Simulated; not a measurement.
## Cu on a W site in WS$_{2}$

Method: DFT PBE, scalar-relativistic, plane waves, PAW. Settings: 420 eV cutoff, 2×2×2 k-mesh, Gaussian smearing of 0.01 eV, collinear spin.

Host crystal, relaxed:

```
CELL_PARAMETERS angstrom
3.18778 0.00000 0.00000
-1.59389 2.76069 0.00000
0.00000 0.00000 14.87128
ATOMIC_POSITIONS crystal
W 0.33333 0.66667 0.25000
W 0.66667 0.33333 0.75000
S 0.33333 0.66667 0.64435
S 0.66667 0.33333 0.14435
S 0.33333 0.66667 0.85565
S 0.66667 0.33333 0.35565
```

Supercell of 42 atoms, rows in host cell vectors: -2 1 0; -1 -3 0; 0 0 1. Atoms relax at the host's cell, keeping the symmetry that the supercell leaves at the site. The cell is small, so energies carry finite-size errors of tenths of an eV. The host's Kohn–Sham gap is 1.63 eV.

Spin-orbit coupling is left out, which matters for the bands and energies of heavy elements.

Defect: Cu on a W site at (0.333, 0.667, 0.250) of the host cell, charge 0.

(1) Give the relaxed supercell.

Results:

(1)
```xyz
42
Lattice="-7.9694 2.7607 0.0000 1.5939 -8.2821 0.0000 0.0000 0.0000 14.8713" Properties=species:S:1:pos:R:3 pbc="T T T"
Cu   -3.1878   -3.6809    3.7178
W    -4.7517   -0.8636    3.7178
W    -6.4396    1.8381    3.7178
W     0.0341   -3.7352    3.7178
W    -1.6320   -0.9160    3.7178
W    -1.5712   -6.4108    3.7178
W    -6.3602   -3.7160    3.7178
W    -1.5940   -4.6011   11.1535
W    -3.1878   -1.8405   11.1535
W    -4.7816    0.9201   11.1535
W    -6.3757   -1.8404   11.1535
W     0.0001   -1.8404   11.1535
W     0.0000   -7.3619   11.1535
W    -4.7816   -4.6011   11.1535
S    -3.1878   -3.6809    9.5822
S    -4.7817   -0.9203    9.5823
S    -6.3755    1.8404    9.5823
S     0.0000   -3.6808    9.5823
S    -1.5939   -0.9202    9.5823
S    -1.5939   -6.4416    9.5823
S    -6.3756   -3.6809    9.5823
S    -1.5020   -4.6379    2.1186
S    -3.2019   -1.7425    2.1186
S    -4.8004    0.9862    2.1548
S    -6.3090   -1.8572    2.1548
S    -0.0478   -1.8897    2.1548
S     0.0000   -7.3619    2.1590
S    -4.8594   -4.6623    2.1186
S    -3.1878   -3.6809   12.7248
S    -4.7817   -0.9203   12.7246
S    -6.3755    1.8404   12.7246
S     0.0000   -3.6808   12.7246
S    -1.5939   -0.9202   12.7246
S    -1.5939   -6.4416   12.7246
S    -6.3756   -3.6809   12.7246
S    -1.5020   -4.6379    5.3170
S    -3.2019   -1.7425    5.3170
S    -4.8004    0.9862    5.2809
S    -6.3090   -1.8572    5.2809
S    -0.0478   -1.8897    5.2809
S     0.0000   -7.3619    5.2766
S    -4.8594   -4.6623    5.3170
```
Around the defect: 6 S at 2.51 Å. The run ended with a moment of 1.50 μB, which may not be the ground spin state.

Wall-clock times with 42 atoms in the input, where recorded: PBE single point, 21 s; PBE relaxation (3 runs), 4 to 9.3 min each. They ran on 4 threads of Arm Neoverse V1. Launch command: `dft run input.yaml --threads 4 --pin off --max-ram 6144MiB --backend cpu --events-out ev --progress --plain --runs-dir out`. This isn't a like-for-like benchmark. The machines were shared with other jobs. The program was a development build.
